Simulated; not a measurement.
**YbP, a database entry at a rescaled volume**

```
Yb P
1.0
     2.77079    2.77079    5.54158
    -2.77079    2.77079    0.00000
     2.77079    2.77079    0.00000
Yb P
2 2
Direct
  0.00000 0.50000 0.50000
  0.50000 0.00000 0.50000
  0.00000 0.00000 0.00000
  0.50000 0.50000 0.00000
```

Method: PBE, collinear spin; PAW, plane waves to 420 eV, 6×6×6 Γ-centred mesh, fermi-dirac occupations (width 0.1 eV), atoms fixed.

The state carries no moments; the state need not be the lowest.

Question: What do density and ELF say about some of the short contacts?

Answer: Yb–P at 2.77 Å: least valence density 0.28 e/Å³ and ELF 0.20 there. Both are smooth PAW fields, read partly inside the augmentation spheres.

Question: Is it stable against the elements?

Answer: -1.19 eV an atom against the elements' usual phases (free molecules for gases, crystals otherwise, with no correction for O₂ or N₂), so it is bound against them; other compounds may still compete. Relaxing would lower it.

Question: What does the stress say?

Answer: The pressure is 3.0 GPa (compression positive), so with the atoms held at these fractions the cell would first expand.

Question: What happens at the Fermi level?

Answer: It is a metal, with about 6.3 states/eV a cell as the mean within 0.25 eV of the Fermi level, mostly Yb f (59 %) and P p (27 %).

Question: Which element gives electrons and which takes them?

Answer: Bader charges in e: Yb +1.50, P -1.50. In the mean Yb gives up most and P takes most.

Origin: a database entry at a rescaled volume. Caveats: the input typed no starting moments; the k mesh is coarse if the cell is a metal; f levels without a U or exact exchange are poorly placed.

Timing: the run behind this (4 atoms in its input) took 99 s of wall time on one thread (processor not recorded). The program was a development build.
